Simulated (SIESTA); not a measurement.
# SiO2 under changes of volume

One of the cells (15.918 Å³/atom); the others are scaled copies at fixed shape and fractional positions:

```
Si O
1.0
     3.97557    2.29530    2.61654
    -3.97557    2.29530    2.61654
     0.00000   -4.59060    2.61654
Si O
3 6
Cartesian
  -0.8574 -1.4851 3.9248
  -0.8574 1.4851 3.9248
  1.7148 0.0000 3.9248
  -1.3237 2.2953 2.6165
  2.6496 -0.0013 2.6165
  -1.3259 -2.2940 2.6165
  0.7574 1.3118 3.9248
  0.7574 -1.3118 3.9248
  -1.5148 0.0000 3.9248
```

The cell comes from a database or a generator and needn't be the stable form of this composition.

* Program: SIESTA 5.4.2
* Functional: LDA
* Potentials or basis: PseudoDojo 0.4 standard (LDA files)
* Basis: DZP (energy shift 0.003 Ry)
* Grid cutoff: 800 Ry
* Energy shift: 0.003 Ry
* k mesh: 4 × 4 × 4
* Occupations: fermi-dirac, width 0.05 eV
* Spin: no spin polarisation

```csv
volume (Å³/atom),energy over the lowest point (meV/atom),pressure (GPa),gap on the mesh (eV),largest force (eV/Å)
14.962,28.52,10.1,6.81,1.211
15.281,12.21,6.4,6.70,0.884
15.599,2.92,3.0,6.56,0.584
15.918,0.00,0.0,6.41,0.329
16.236,?,?,?,?
16.554,10.87,-5.3,6.06,0.421
16.873,23.63,-7.5,5.87,0.465
```

Task: What does the run at 16.236 Å³/atom give?

Result: Energy over the lowest point 2.84 meV/atom; pressure -2.8 GPa; gap on the mesh 6.24 eV; largest force 0.375 eV/Å.

Worked out: A Birch-Murnaghan fit of order 3 (a polynomial in V^(-2/3)) to the other rows has its minimum at 15.91 Å³/atom with B0 = V·E''(V) = 145 GPa and B' = 4.0 at fixed shape and positions, which overstates the stiffness. It gives 2.84 meV/atom at 16.236 Å³/atom, against the run's 2.84, and -dE/dV = -2.8 GPa, against -2.8. A parabola through the other rows of the gap, of slope -8.87 eV per unit of ln V (its deformation potential) there, gives 6.24 eV, against the run's 6.24.

Energies are extrapolated to zero smearing.

Caveats: the basis of atomic orbitals isn't converged, which shifts pressures, moduli and gaps; forces of over 1 eV/Å show positions far from the minimum, so gaps and moduli don't describe the material at rest (some runs).

A mesh can miss the band edges.

Timing: 7 timed runs behind this (LDA single point; inputs of 9 atoms) needed 81 to 91 s of wall time each (median 86 s), on one thread of Arm Neoverse V1. Launch command of the longest: `siesta SiO2.fdf > SiO2.out 2>&1`. The hosts were shared, so the times are rough.
